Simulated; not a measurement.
**What DFT gives for Na3PS3O**

```xyz
16
Lattice="4.7884 5.8134 0.0000 4.7884 -5.8134 0.0000 0.0000 0.0000 -5.9736" Properties=species:S:1:pos:R:3 pbc="T T T"
O     4.7884    3.5229   -2.3214
O     4.7884   -3.5229   -5.3082
S     4.7884    1.3847   -4.3482
S     4.7884   -1.3847   -1.3614
Na    1.9077    1.3464   -4.4832
Na    7.6691   -1.3464   -1.4964
Na    7.6691    1.3464   -4.4832
Na    1.9077   -1.3464   -1.4964
S     7.8731   -1.5429   -4.6278
S     1.7037    1.5429   -1.6410
S     1.7037   -1.5429   -4.6278
S     7.8731    1.5429   -1.6410
P     4.7884    3.4183   -3.8530
P     4.7884   -3.4183   -0.8662
Na    4.7884   -1.5301   -4.2186
Na    4.7884    1.5301   -1.2318
```

Level: PBE, no spin polarisation; 420 eV; 4×4×5 Γ-centred mesh; fermi-dirac occupations (width 0.1 eV); the program, fixed geometry.

Problem. What is the character of the valence top and the conduction bottom?

Solution. Within 0.7 eV of the edges, the states project mainly on S p (92 %) below the gap and on S p (37 %), P s (20 %) and Na s (13 %) above it.

Problem. Where is the largest force?

Solution. The largest is on P14 (and as large on other atoms): 0.45 eV/Å, components (0.00, 0.11, -0.43). It makes 169° with the line to a nearest neighbour, O2 at 1.54 Å, pointing away from it.

Problem. What is the formation energy?

Solution. -1.24 eV an atom against the elements' usual phases (free molecules for gases, crystals otherwise, with no correction for O₂ or N₂), so it is bound against them; other compounds may still compete. Relaxing would lower it.

Problem. Is the cell too large or too small?

Solution. The pressure is 0.6 GPa (compression positive), so with the atoms held at these fractions the cell would first expand.

Problem. Metal or insulator? Give the gap.

Solution. The gap on the k mesh is 2.87 eV; the mesh may miss the band edges, so the true gap of this level can be smaller.

Origin: a database entry at a rescaled volume. Caveats: an odd or shifted mesh can miss the band edges, so this level's true gap may be smaller.

Cost: the run behind this (16 atoms in its input) took 2.4 min of wall time on one thread (processor not recorded). The program was a development build.
